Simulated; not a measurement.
Structure: a 4-atom cell of InCl (Cmcm) from a materials database, at its r2SCAN+rVV10 minimum. The symmetry is Cmcm (No. 63, orthorhombic); a = 4.190 Å, b = 12.117 Å, c = 4.432 Å in the conventional setting, 28.13 Å³ an atom. In is surrounded by 5 Cl at 2.81–3.12 Å; Cl is surrounded by 5 In at 2.81–3.12 Å.

```cif
data_structure
_symmetry_space_group_name_H-M 'Cmcm'
_symmetry_Int_Tables_number 63
_cell_length_a 4.1896
_cell_length_b 12.1172
_cell_length_c 4.4321
_cell_angle_alpha 90.000
_cell_angle_beta 90.000
_cell_angle_gamma 90.000
_cell_volume 225.00
loop_
_atom_site_label
_atom_site_type_symbol
_atom_site_symmetry_multiplicity
_atom_site_Wyckoff_symbol
_atom_site_fract_x
_atom_site_fract_y
_atom_site_fract_z
_atom_site_occupancy
In1 In 4 c 0.00000 0.60743 0.75000 1
Cl1 Cl 4 c 0.50000 0.66039 0.25000 1
```

The questions ask for values computed with an electronic-structure code on this geometry. The values are computed, spin-unpolarised, and not measurements.

Given (6×6×6 mesh): With PBE the valence top lies at Σ₀–Γ (0.10 of the way from Σ₀) and the conduction bottom at T–Y (0.33 of the way from T), 1.03 eV higher; the smallest vertical gap, at Σ₀–Γ (0.20 of the way from Σ₀), is 1.17 eV.

Question: What does LDA give for the gap (6×6×6 mesh)?

Answer: LDA gives an indirect gap of 0.97 eV, from Σ₀–Γ (0.07 of the way from Σ₀) to T–Y (0.33 of the way from T); the least direct gap is 1.12 eV at Σ₀–Γ (0.20 of the way from Σ₀). A second conduction valley, at Σ₀–Γ (0.20 of the way from Σ₀), lies only 22 meV higher, so their order isn't settled. The gap differs by -0.06 eV from PBE's.

Question: How does the gap change from PBE to HSE06 (4×4×4)?

Answer: HSE06 gives an indirect gap of 1.43 eV, from Σ₀–Γ (0.07 of the way from Σ₀) to T–Y (0.33 of the way from T); the least direct gap is 1.59 eV at Σ₀–Γ (0.20 of the way from Σ₀). A second conduction valley, at Σ₀–Γ (0.20 of the way from Σ₀), lies only 30 meV higher, so their order isn't settled. The gap differs by +0.40 eV from PBE's.

Question: What does PBE0 give for the gap (4×4×4 mesh)?

Answer: The PBE0 gap is indirect, 2.02 eV (Σ₀–Γ (0.07 of the way from Σ₀) to T–Y (0.33 of the way from T)), below the direct gap of 2.22 eV at Σ₀–Γ (0.20 of the way from Σ₀). The gap differs by +0.99 eV from PBE's.

Question: Roughly how does the cost of the PBE0 run (4×4×4) compare with r2SCAN's (6×6×6)?

Answer: About 16 times as much (4 core-minutes against 14 core-seconds, on 2 threads of Intel(R) Xeon(R) 6975P-C (Granite Rapids), on a shared host).

No spin-orbit coupling is included; it can move band edges with weight on the heavy atoms by tenths of an eV.

Where an edge lies off the special points, it is a point of the mesh or the k point where a search put PBE's edge or least direct gap, reused for the other functionals, whose own edges may lie a little apart; PBE's own value is read along its path and can be a few hundredths of an eV high.

The meshes of the hybrids are coarse, so their gaps aren't converged to the digits shown.
